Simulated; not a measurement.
VRu:

```
CELL_PARAMETERS angstrom
2.99000 0.00000 0.00000
0.00000 2.99000 0.00000
0.00000 0.00000 2.99000
ATOMIC_POSITIONS crystal
Ru 0.00000 0.00000 0.00000
V 0.50000 0.50000 0.50000
```

Alike in all runs: program unnamed; functional PBE; potentials or basis built-in PAW; cutoff 420 eV (not typed: the program's choice for these potentials); k mesh 8 × 8 × 8; occupations fermi-dirac, width 0.05 eV.

Starts and where they ended:

```tsv
start	free energy over the lowest (meV/atom)	net moment (μB)	site or absolute moments (μB)	gap
collinear spin, ferromagnetic start of up to 2.53 μB; fixed moment 3.8	1153.4	3.80	Ru +1.20; V +1.92	-
collinear spin, ferromagnetic start of up to 0.53 μB; fixed moment 0.8	3.9	0.80	Ru -0.03; V +0.73	-
collinear spin, ferromagnetic start of up to 4 μB; fixed moment 6	2720.1	6.00	Ru +2.31; V +2.61	-
collinear spin, ferromagnetic start of up to 1 μB; fixed moment 1.5	123.9	1.50	Ru +0.05; V +1.20	-
collinear spin, ferromagnetic start of up to 1.47 μB; fixed moment 2.2	373.1	2.20	Ru +0.40; V +1.43	-
collinear spin, program default start; fixed moment 0	0.0	0.00	-	-
collinear spin, ferromagnetic start of up to 3 μB; fixed moment 4.5	1563.1	4.50	Ru +1.57; V +2.14	-
collinear spin, ferromagnetic start of up to 2 μB; fixed moment 3	735.2	3.00	Ru +0.86; V +1.63	-
```

All polarised runs hold their moment fixed, so the table maps the energy against it. A still lower state may exist.

Caveats: the total moment is fixed, so each spin has its own Fermi level.

Run times: 8 timed runs behind this (PBE single point; inputs of 2 atoms) needed 0.84 to 1.7 s of wall time each (median 1.5 s), on 2 threads of Arm Neoverse V1. Launch command: `dft run input.yaml --threads 2 --pin off --max-ram 5632MiB --backend cpu --events-out ev --progress --plain --runs-dir out`. The hosts were shared with other jobs. The program was a development build.
